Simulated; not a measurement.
Crystal: Eu2O3.

```
Eu O
1.0
     3.78830    0.00000    0.00000
    -1.89415    3.28076    0.00000
     0.00000    0.00000    5.82084
Eu O
2 3
Direct
  0.33333 0.66667 0.24244
  0.66667 0.33333 0.75756
  0.33333 0.66667 0.65110
  0.66667 0.33333 0.34890
  0.00000 0.00000 0.00000
```

Measurements of this composition are mostly on another form, of space group No. 206.

Base run:

| Item | Value |
| --- | --- |
| Program | unnamed code |
| Functional | PBEsol |
| Potentials or basis | built-in PAW |
| Cutoff | 420 eV |
| Density cutoff | 1680 eV |
| k mesh | 8 × 8 × 5 |
| Occupations | fermi-dirac, width 0.05 eV |
| Spin | collinear spin, ferromagnetic start |
| Starting moments | [7.0, 7.0, 0.0, 0.0, 0.0] μB |

Its results: band gap on the k mesh none (metal or under the smearing width); pressure -4.7 GPa; net moment 12.00 μB per cell; site moments Eu +5.98; O -0.15, -0.20 μB; largest force 0.267 eV/Å.

Problem. The run is repeated on the same cell with these changes: functional from PBEsol to r2SCAN; cutoff from 420 eV to 500 eV; density cutoff from 1680 eV to 2000 eV. What comes out?

Solution. Band gap on the k mesh 0.15 eV, indirect (least direct gap 0.17 eV); pressure -1.6 GPa; net moment 12.00 μB per cell; site moments Eu +5.96; O -0.11, -0.15 μB; largest force 0.152 eV/Å.

r2SCAN gives the wider gap, since meta-GGAs in the generalised Kohn-Sham scheme recover part of the derivative discontinuity.

Caveats: spin-orbit coupling is left out, which moves the levels of the heavy elements; without U or exact exchange the f levels are misplaced, which can close gaps and shift moments and volumes; the PAW data sets come from PBE, with cores solved anew for the run's functional, which leaves a small shift of forces and pressure; the magnetic or orbital state may not be the lowest (some runs).

Not every run made on this cell is shown here.

Wall-clock times with 5 atoms in the input: PBEsol single point, 6.7 s on 2 threads of Intel Xeon 6975P-C (Granite Rapids); r2SCAN band structure, 99 s on 2 threads of AMD EPYC (Zen 3). Launch command: `dft run input.yaml --threads 2 --pin off --max-ram 5632MiB --backend cpu --events-out ev --progress --plain --runs-dir out`. Each time covers all that its run computed. The hosts were shared, and the program was a development build.
